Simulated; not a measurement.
A generator proposed this cell of GaSb.

```xyz
2
Lattice="1.8234 -2.3586 0.0000 1.8234 2.3586 0.0000 0.0000 0.0000 5.7264" Properties=species:S:1:pos:R:3 pbc="T T T"
Ga    1.8234    0.0000    4.3923
Sb    1.8234    0.0000    0.9714
```

Level of theory: DFT PBE, scalar-relativistic, plane waves, PAW. Plane waves to 420 eV, a k mesh through Γ of 6×6×4 on the computed 2-atom cell and Gaussian smearing (0.10 eV); no spin polarisation.

The zero of energy is the elements' standard structures at the same level; no fitted shifts are applied.

Problem. Estimate its pressure, forces and energy as it stands.

Solution. The pressure is 12.4 GPa (the mean over three directions, positive in compression), the largest force is 5.05 eV/Å, and the energy is +0.67 eV/atom against the elements. The shortest distance is 2.31 Å.

Problem. Is it a good guess?

Solution. A rough one: relaxing gains about 0.53 eV/atom (the start's value is from the coarse mesh, so the gain is rough) in 14 ionic steps and ends at +0.14 eV/atom on the finer mesh. The symmetry goes from Cmm2 (No. 35) to Cmmm (No. 65). The volume per atom grows by 6.1 %, from 24.6 to 26.1 Å³. The shortest distance goes from 2.31 Å (Ga–Sb) to 2.92 Å (Ga–Sb). Conventional cell: a = 4.106 Å, b = 4.353 Å, c = 5.847 Å. Ga is surrounded by 2 Sb at 2.92 Å and 4 Ga at 2.99 Å; around Sb lie 2 Ga at 2.92 Å and 4 Sb at 2.99 Å.

The last run used an 18×18×10 mesh (in the run's order of axes) for its 2-atom cell and Gaussian smearing of 0.10 eV. These runs have no spin–orbit coupling, which can matter for Sb. The relaxation can't lower the symmetry of the start, and the grade says only how near the guess is to its own end. A structure relaxed within its symmetry needn't be a true minimum. Another cell of GaSb relaxed alike, in F-43m (a cell as deposited in COD), lies 0.31 eV/atom lower, so this cell isn't the stable form at this level.

Wall times with 2 atoms in the input, where recorded: PBE single point, 3.6 s; PBE cell relaxation (3 runs), 43 s to 3 min each. They ran on one thread of Intel Xeon at 2.7 GHz. Launch command: `dft run input.yaml --threads 1 --pin off --max-ram 2560MiB --backend cpu --events-out ev --progress --plain --runs-dir out`. The times give a sense of scale, and aren't a controlled comparison. The hosts were shared with other jobs. The program was a development build.
